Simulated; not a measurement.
# TiOs under changes of volume

One of the cells (14.609 Å³/atom); the others are scaled copies at fixed shape and fractional positions:

```
Os Ti
1.0
     3.08000    0.00000    0.00000
     0.00000    3.08000    0.00000
     0.00000    0.00000    3.08000
Os Ti
1 1
Direct
  0.00000 0.00000 0.00000
  0.50000 0.50000 0.50000
```

```yaml
Program: an electronic-structure code
Functional: PBEsol
Potentials_or_basis: built-in PAW
Cutoff: "420 eV (not typed: the program's choice for these potentials)"
k_mesh: 9 × 9 × 9
Occupations: fermi-dirac, width 0.05 eV
Spin: no spin polarisation
```

```tsv
volume (Å³/atom)	energy over the lowest point (meV/atom)	pressure (GPa)
13.733	23.77	12.9
14.025	6.32	6.5
14.317	0.00	0.7
14.609	3.58	-4.4
14.901	?	?
15.193	36.40	-13.3
15.486	63.98	-17.0
```

Question: What does the run at 14.901 Å³/atom give?

Answer: Energy over the lowest point 16.00 meV/atom; pressure -9.1 GPa.

Worked out: A Birch-Murnaghan fit of order 3 (a polynomial in V^(-2/3)) to the other rows has its minimum at 14.35 Å³/atom with B0 = V·E''(V) = 264 GPa and B' = 4.5. It gives 16.03 meV/atom at 14.901 Å³/atom, against the run's 16.00, and -dE/dV = -9.1 GPa, against -9.1.

Energies are extrapolated to zero smearing.

Caveats: the PAW data sets come from PBE, with cores solved anew for the run's functional, which leaves a small shift of forces and pressure.

Timing: 7 timed runs behind this (PBEsol single point; inputs of 2 atoms) needed 0.76 to 1.1 s of wall time each (median 0.88 s), on 2 threads of Intel Xeon Platinum 8375C (Ice Lake). Launch command: `dft run input.yaml --threads 2 --pin off --max-ram 5632MiB --backend cpu --events-out ev --progress --plain --runs-dir out`. The hosts were shared, and the program was a development build.
